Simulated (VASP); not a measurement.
Al2O3, 10 atoms in the cell. The structure is trigonal, space group R-3 (No. 148). The conventional cell has a = 4.798 Å, b = 4.798 Å, c = 13.388 Å, α = 90.00°, β = 90.00°, γ = 120.00°. Al (site symmetry 3) has 6 O at 1.83 to 2.00 Å as nearest neighbours. Al (site symmetry -3) is surrounded by 6 O at 1.92 Å. Around Al (site symmetry -3) lie 6 O at 1.91 Å. Around O (site symmetry 1) lie 4 Al at 1.83 to 2.00 Å. Measurements of this composition are mostly on another form, of space group No. 167.

| Property | Result |
| --- | --- |
| Program | VASP 6.6.1 |
| Task | band structure |
| Functional | PBE |
| Potentials or basis | VASP PAW PBE potentials, release 64 (Al, O) |
| Cutoff | 900 eV |
| k mesh | 5 × 5 × 5 |
| Occupations | fermi-dirac, width 0.05 eV |
| Spin | no spin polarisation |
| Further INCAR settings | ALGO = Normal; EDIFF = 1e-06 |

Potentials or basis: VASP PAW PBE potentials, release 64 (Al, O).

Command:

```bash
$ cat potpaw_PBE.64/Al/POTCAR potpaw_PBE.64/O/POTCAR > POTCAR
$ cp INCAR.step1 INCAR
$ cp KPOINTS.step1 KPOINTS
$ mpirun -np 1 vasp_std > vasp.out
$ cp INCAR.step2 INCAR
$ cp KPOINTS.step2 KPOINTS
$ mpirun -np 1 vasp_std > vasp.out
```

Hardware: 1 thread of Intel(R) Xeon(R) Platinum 8559C (Emerald Rapids) (shared host).

Estimate the wall time of this run.

Run time: 25 min on 1 thread of Intel(R) Xeon(R) Platinum 8559C (Emerald Rapids), with other jobs on the host, peak memory 0.92 GiB. Counts: scf iterations 8, k points 180.
